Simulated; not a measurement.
# TaRu (Pm-3m): convergence with smearing width

Aim: find how far smearing width must go before the results for TaRu settle, at PBE. This setting moves, with any that are tied to it; all else stays.

Everything below comes from runs of the program. Logs are shortened: lines on timing, memory, paths and dates and some standing lists are left out, and cuts for length are marked.

### 1 The crystal as given

Symmetry: Pm-3m, No. 221, cubic system. The conventional cell has a = 3.187 Å, b = 3.187 Å, c = 3.187 Å, α = 90.00°, β = 90.00°, γ = 90.00°. Around Ta (site symmetry m-3m) lie 8 Ru at 2.76 Å. Ru (site symmetry m-3m) is surrounded by 8 Ta at 2.76 Å.

### 2 With smearing width 0.3 eV

The input, input.yaml:

```yaml
crystal:
  lattice:
    - [3.187, 0.0, 0.0]
    - [0.0, 3.187, 0.0]
    - [0.0, 0.0, 3.187]
  atoms:
    - { symbol: Ta, position: [0.5, 0.5, 0.5] }
    - { symbol: Ru, position: [0.0, 0.0, 0.0] }
hamiltonian:
  xc: pbe
  pseudopotentials: { kind: nc, accuracy: stringent }
kpoints:
  mp_grid: { grid: [7, 7, 7] }
scf:
  occupations: { method: gaussian, width: 0.3 }
output:
  forces: true
  stress: true
  eigenvalues: true
```

Potentials or basis: PseudoDojo stringent (PBE files).

Started as:

```
dft run input.yaml --threads 2 --pin off --max-ram 5632MiB --backend cpu --events-out ev --progress --plain --runs-dir out
```

Run time: 6 s. Hardware: 2 threads of Intel Xeon at 2.50GHz (Skylake/Cascade Lake), shared host; peak memory 0.46 GiB.

What came out:

```yaml
Free_energy: -11574.9590 eV
Pressure: -3.2 GPa
Band_gap_on_the_k_mesh: none (metal or under the smearing width)
```

### 3 With smearing width 0.2 eV

input.yaml: that of step 2 with these lines changed.

```diff
@@ -14,3 +14,3 @@
 scf:
-  occupations: { method: gaussian, width: 0.3 }
+  occupations: { method: gaussian, width: 0.2 }
 output:
```

Potentials or basis: PseudoDojo stringent (PBE files).

Started as:

```
dft run input.yaml --threads 2 --pin off --max-ram 5632MiB --backend cpu --events-out ev --progress --plain --runs-dir out
```

Run time: 6.4 s. Hardware: 2 threads of Intel Xeon at 2.50GHz (Skylake/Cascade Lake), shared host; peak memory 0.46 GiB.

Results:

```
Free energy            : -11574.9273 eV
Pressure               : -3.5 GPa
Band gap on the k mesh : none (metal or under the smearing width)
```

### 4 With smearing width 0.15 eV

input.yaml: that of step 3 with these lines changed.

```diff
@@ -14,3 +14,3 @@
 scf:
-  occupations: { method: gaussian, width: 0.2 }
+  occupations: { method: gaussian, width: 0.15 }
 output:
```

Started as:

```
dft run input.yaml --threads 2 --pin off --max-ram 5632MiB --backend cpu --events-out ev --progress --plain --runs-dir out
```

Run time: 6.4 s. Hardware: 2 threads of Intel Xeon at 2.50GHz (Skylake/Cascade Lake), shared host; peak memory 0.46 GiB.

Results:

```
Free energy            : -11574.9162 eV
Pressure               : -3.6 GPa
Band gap on the k mesh : none (metal or under the smearing width)
```

### 5 With smearing width 0.1 eV

input.yaml: that of step 4 with these lines changed.

```diff
@@ -14,3 +14,3 @@
 scf:
-  occupations: { method: gaussian, width: 0.15 }
+  occupations: { method: gaussian, width: 0.1 }
 output:
```

Started as:

```
dft run input.yaml --threads 2 --pin off --max-ram 5632MiB --backend cpu --events-out ev --progress --plain --runs-dir out
```

It took 7.1 s on 2 threads of Intel Xeon at 2.50GHz (Skylake/Cascade Lake), shared host; peak memory 0.46 GiB.

What came out:

```yaml
Free_energy: -11574.9092 eV
Pressure: -3.7 GPa
Band_gap_on_the_k_mesh: none (metal or under the smearing width)
```

### 6 With smearing width 0.05 eV

input.yaml: that of step 5 with these lines changed.

```diff
@@ -14,3 +14,3 @@
 scf:
-  occupations: { method: gaussian, width: 0.1 }
+  occupations: { method: gaussian, width: 0.05 }
 output:
```

Potentials or basis: PseudoDojo stringent (PBE files).

Started as:

```
dft run input.yaml --threads 2 --pin off --max-ram 5632MiB --backend cpu --events-out ev --progress --plain --runs-dir out
```

It took 7.2 s on 2 threads of Intel Xeon at 2.50GHz (Skylake/Cascade Lake), shared host; peak memory 0.45 GiB.

Results (log left out):

```yaml
Free_energy: -11574.9056 eV
Pressure: -3.7 GPa
Band_gap_on_the_k_mesh: none (metal or under the smearing width)
```

### 7 With smearing width 0.025 eV

input.yaml: that of step 6 with these lines changed.

```diff
@@ -14,3 +14,3 @@
 scf:
-  occupations: { method: gaussian, width: 0.05 }
+  occupations: { method: gaussian, width: 0.025 }
 output:
```

Started as:

```
dft run input.yaml --threads 2 --pin off --max-ram 5632MiB --backend cpu --events-out ev --progress --plain --runs-dir out
```

Wall time 7.4 s (2 threads of Intel Xeon at 2.50GHz (Skylake/Cascade Lake), shared host); peak memory 0.46 GiB.

Results (log left out):

- Free energy: -11574.9043 eV
- Pressure: -3.8 GPa
- Band gap on the k mesh: none (metal or under the smearing width)

### 8 With smearing width 0.01 eV

input.yaml: that of step 7 with these lines changed.

```diff
@@ -14,3 +14,3 @@
 scf:
-  occupations: { method: gaussian, width: 0.025 }
+  occupations: { method: gaussian, width: 0.01 }
 output:
```

Started as:

```
dft run input.yaml --threads 2 --pin off --max-ram 5632MiB --backend cpu --events-out ev --progress --plain --runs-dir out
```

Run time: 7.7 s. Hardware: 2 threads of Intel Xeon at 2.50GHz (Skylake/Cascade Lake), shared host; peak memory 0.46 GiB.

Results (log left out):

| Quantity | Value |
| --- | --- |
| Free energy | -11574.9037 eV |
| Pressure | -3.8 GPa |
| Band gap on the k mesh | none (metal or under the smearing width) |

### 9 With smearing width 0.005 eV

input.yaml: that of step 8 with these lines changed.

```diff
@@ -14,3 +14,3 @@
 scf:
-  occupations: { method: gaussian, width: 0.01 }
+  occupations: { method: gaussian, width: 0.005 }
 output:
```

Potentials or basis: PseudoDojo stringent (PBE files).

Started as:

```
dft run input.yaml --threads 2 --pin off --max-ram 5632MiB --backend cpu --events-out ev --progress --plain --runs-dir out
```

The program printed:

```text
Warning: RAYON_NUM_THREADS=2 ignored (pool sized by the plan → 2); use --threads N
Engine: dft, x86_64-unknown-linux-gnu
Pseudopotentials: kind: nc
Pseudopotential: Ta, nc, valence charge 27, recommended cutoff 1795.951492 eV (normal), Ta.nc.paw (PseudoDojo's, or run here from an input of PseudoDojo's; its table is named by hamiltonian.pseudopotentials.accuracy)
Pseudopotential: Ru, nc, valence charge 16, recommended cutoff 1142.878222 eV (normal), Ru.nc.paw (PseudoDojo's, or run here from an input of PseudoDojo's; its table is named by hamiltonian.pseudopotentials.accuracy)
Functional definition: PBE
  parameter kappa = 0.804
  parameter beta = 0.06672455060314922
  exchange = pbe_x(kappa = kappa, mu = beta*pi^2/3)
  correlation = pbe_c(beta = beta)
Crystal: 2 atoms, lattice volume = 32.370 Å³
Basis set: ecut = 1795.951492 eV, 5575 PW (Γ), exchange–correlation on 90×90×90 points (8 copies of the dense FFT grid, shifted against one another)
Bands: 26, of which v1, the nominal top of the filled ones, is band 22 counted from 1 (21 counted from 0)
Symmetry: 48 space group operations
Space group: Pm-3m (ITA 221), of the structure as read, at distance tolerance 3.2e-5 Å
k-points: 20 of 343
Non-local potential: Ta, projectors of the file, l = 0: 2, l = 1: 2, l = 2: 2, l = 3: 2
Non-local potential: Ru, projectors of the file, l = 0: 2, l = 1: 2, l = 2: 2
Initial density: superposition of atomic densities (chi_scale 0.1, normalization cell, long waves kept (reshape's long-wave potential 0.00 eV rms))
Initial wavefunctions: pseudopotential atomic-orbital guess
Functional: x = pbe(κ = 0.804, μ = 0.2195149727645171), c = pbe(β = 0.06672455060314922)
SCF iter   1: F=—  HF=-11580.855520 eV  |F-HF|=—  |Δ(HF+E_count)|=         —  Δρ=2.97e-1  dr2=4.79e1  ethr=3.10e-3  ⟨swp⟩=6.9  Hψ=2316  notcnv=0
preconditioner: auto → Resta (q_TF=auto, 2.861 Å⁻¹)  ε∞=4.1  [insulator: Δε(μ)=0.007 eV  Ē_g=23.221 eV  σ=0.005 eV  W_gap=0.58  n_scr=18 (ndim 8)  ℏωp=40.8 eV  f_vac=0.000  D(μ)=22.09/eV (n_scr^D=738)  ε∞_Penn≈4.1]
SCF iter   2: F=—  HF=-11580.324512 eV  |F-HF|=—  |Δ(HF+E_count)|=   5.31e-1  Δρ=2.52e-1  dr2=3.47e1  ethr=3.10e-3  ⟨swp⟩=4.9  Hψ=1493  notcnv=0  defer=14
SCF iter   3: F=—  HF=-11575.046096 eV  |F-HF|=—  |Δ(HF+E_count)|=    5.28e0  Δρ=3.96e-2  dr2=6.24e-1  ethr=3.10e-3  ⟨swp⟩=3.5  Hψ=1274  notcnv=0  defer=12
SCF iter   4: F=—  HF=-11574.914163 eV  |F-HF|=—  |Δ(HF+E_count)|=   1.32e-1  Δρ=1.66e-2  dr2=9.52e-2  ethr=1.45e-3  ⟨swp⟩=2.5  Hψ=804  notcnv=0  defer=11
SCF iter   5: F=—  HF=-11574.922212 eV  |F-HF|=—  |Δ(HF+E_count)|=   8.05e-3  Δρ=1.40e-2  dr2=1.01e-1  ethr=2.21e-4  ⟨swp⟩=2.0  Hψ=694  notcnv=0  defer=11
SCF iter   6: F=—  HF=-11574.910805 eV  |F-HF|=—  |Δ(HF+E_count)|=   1.14e-2  Δρ=8.61e-3  dr2=3.65e-2  ethr=2.21e-4  ⟨swp⟩=1.1  Hψ=510  notcnv=0  defer=11
SCF iter   7: F=—  HF=-11574.904343 eV  |F-HF|=—  |Δ(HF+E_count)|=   6.46e-3  Δρ=2.81e-3  dr2=3.60e-3  ethr=8.49e-5  ⟨swp⟩=2.0  Hψ=640  notcnv=0  defer=11
SCF iter   8: F=—  HF=-11574.903639 eV  |F-HF|=—  |Δ(HF+E_count)|=   7.04e-4  Δρ=4.07e-4  dr2=7.13e-5  ethr=8.36e-6  ⟨swp⟩=2.0  Hψ=686  notcnv=0  defer=11
SCF iter   9: F=—  HF=-11574.903463 eV  |F-HF|=—  |Δ(HF+E_count)|=   1.76e-4  Δρ=9.35e-5  dr2=1.14e-6  ethr=1.66e-7  ⟨swp⟩=2.1  Hψ=854  notcnv=0  defer=11
SCF iter  10: F=-11574.903463 eV  HF=-11574.903463 eV  |F-HF|=1.56e-9  |Δ(HF+E_count)|=   2.47e-7  Δρ=1.03e-5  dr2=6.34e-9  ethr=2.33e-10  ⟨swp⟩=8.6  Hψ=3077  notcnv=0
SCF 1 converged in 10 iterations: F = -11574.903463 eV  dr2 = 6.34e-9
SCF converged after 10 iterations
Free energy (F): -11574.903463 eV
Harris-Foulkes:  -11574.903463 eV  (|F-HF|=1.56e-9)
Internal energy: -11574.903265 eV  (E = F + TS)
E sigma→0 (E₀):  -11574.903364 eV
Entropy (-TS):   -0.000197 eV (-0.099 meV/atom)
Fermi energy:    23.838332 eV
--- Per-component energies (eV) ---
  E_band       = -59.115991
  E_kinetic    = 6526.193373
  E_local      = -8492.653074  (includes V_loc(G=0)·N_el)
  E_nonlocal   = -2946.938175
  E_hartree    = 3110.285163
  E_xc         = -1892.851490
  E_vxc        = -1366.292482  (∫ρ·V_xc dr)
  E_ewald      = -7878.939062
  E_smearing   = -0.000197  (= −TS)
  E_closure    = -0.000000  (closes the sum)
  Σ components = -11574.903463   (vs F -11574.903463, Δ=0.00e0)
--- Forces (eV/Å), atoms counted from 1 ---
  atom   1  Ta     0.00000000     0.00000000     0.00000000
  atom   2  Ru    -0.00000000     0.00000000    -0.00000000
  max |Σ_I F_I| component: 1.47e-27 eV/Å
--- Stress (GPa, compression-positive) ---
       -3.766214      -0.000000       0.000000
       -0.000000      -3.766214      -0.000000
        0.000000       0.000000      -3.766214
  P = ⅓ Tr σ = -3.7662 GPa (-37.662 kbar)
--- Band table (eV; the first three rows and the last of 20) ---
  k-point 0: bands = ["-49.3404", "-44.8560", "-19.3171", "-19.3171", "-19.3171", "-11.1668", "-11.1668", "-11.1668", "3.4671", "3.4671", "3.4671", "3.4697", "3.4697", "3.4697", "3.4810", "15.0766", "18.0538", "18.0538", "21.5114", "21.5114", "21.5114", "24.8466", "24.8466", "27.8561", "27.8561", "27.8561"]
  k-point 1: bands = ["-49.3388", "-44.8544", "-19.3340", "-19.3138", "-19.3138", "-11.2277", "-11.1668", "-11.1668", "3.4658", "3.4659", "3.4678", "3.4678", "3.4708", "3.4708", "3.4800", "15.5177", "18.2768", "18.3774", "21.4760", "21.4760", "21.6547", "24.3542", "25.0142", "26.6597", "26.6597", "27.5629"]
  k-point 2: bands = ["-49.3352", "-44.8508", "-19.3717", "-19.3063", "-19.3063", "-11.3623", "-11.1667", "-11.1667", "3.4574", "3.4633", "3.4676", "3.4676", "3.4751", "3.4751", "3.4780", "16.7085", "18.9179", "19.0841", "21.4431", "21.4431", "22.0270", "23.1589", "25.0213", "25.0213", "25.2165", "26.8705"]
  k-point 19: bands = ["-49.3200", "-44.8246", "-19.3897", "-19.3873", "-19.3873", "-11.4120", "-11.4120", "-11.4061", "3.4599", "3.4599", "3.4599", "3.4726", "3.4785", "3.4785", "3.4787", "19.6624", "20.0490", "20.0490", "20.9769", "20.9769", "20.9859", "23.7170", "23.7170", "27.6586", "27.6586", "30.8765"]
```

Run time: 7.3 s. Hardware: 2 threads of Intel Xeon at 2.50GHz (Skylake/Cascade Lake), shared host; peak memory 0.46 GiB.

What came out:

```yaml
Free_energy: -11574.9035 eV
Pressure: -3.8 GPa
Band_gap_on_the_k_mesh: none (metal or under the smearing width)
```

### 10 Summary

```tsv
smearing width	energy less the tightest run, at zero smearing (meV/atom)	pressure (GPa)	SCF cycles	CPU time (s)	peak memory (GiB)
0.3 eV	0.07	-3.19	10	11	0.46
0.2 eV	0.91	-3.48	10	12	0.46
0.15 eV	0.47	-3.59	10	12	0.46
0.1 eV	-0.43	-3.67	10	13	0.46
0.05 eV	-0.40	-3.71	10	13	0.45
0.025 eV	-0.17	-3.75	10	14	0.46
0.01 eV	-0.05	-3.77	10	14	0.46
0.005 eV	0.00	-3.77	10	14	0.46
```

Against the tightest run, the energy stays within 1 meV/atom from 0.3 eV on; the pressure stays within 0.1 GPa from 0.1 eV on. Narrower smearing needs a denser k mesh, so at a fixed mesh the narrowest width isn't the most accurate. The tightest run that finished is the yardstick and may itself not be fully converged.
